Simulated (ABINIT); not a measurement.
Input of an ABINIT 10.8.3 (patched build) run:

File run.abi:

```
pp_dirpath "./"
pseudos "La.GGA_PBE-JTH.xml, Mg.GGA_PBE-JTH.xml"

acell 7.4927640841 7.4927640841 7.4927640841
rprim
     1.0000000000     0.0000000000     0.0000000000
     0.0000000000     1.0000000000     0.0000000000
     0.0000000000     0.0000000000     1.0000000000
ntypat 2
znucl 57 12
natom 2
typat 1 2
xred
     0.5000000000     0.5000000000     0.5000000000
     0.0000000000     0.0000000000     0.0000000000

ecut 544.227725 eV
pawecutdg 40.0

kptopt 1
ngkpt 7 7 7
nshiftk 1
shiftk 0.0 0.0 0.0

ixc 11

nband 18
occopt 3
tsmear 0.05 eV

nstep 100
tolvrs 1.0e-9

iomode 3
prtwf 0
prtden 0
prteig 0
prtebands 0
enunit 2
```

Potentials or basis: JTH PAW PBE v2.0.

The run is started by

```bash
$ abinit run.abi > log 2>&1
```

Task: Estimate the pressure.

Result: 0.2 GPa.

Task: Predict the band gap on the k mesh.

Result: None (metal or under the smearing width).

The run has no spin-orbit coupling, so splittings on La are missing.

Run time: the PBE single point behind this (2 atoms in its input) needed 27 s of wall time on one thread of Arm Neoverse V1. The host was shared, so the time is rough.
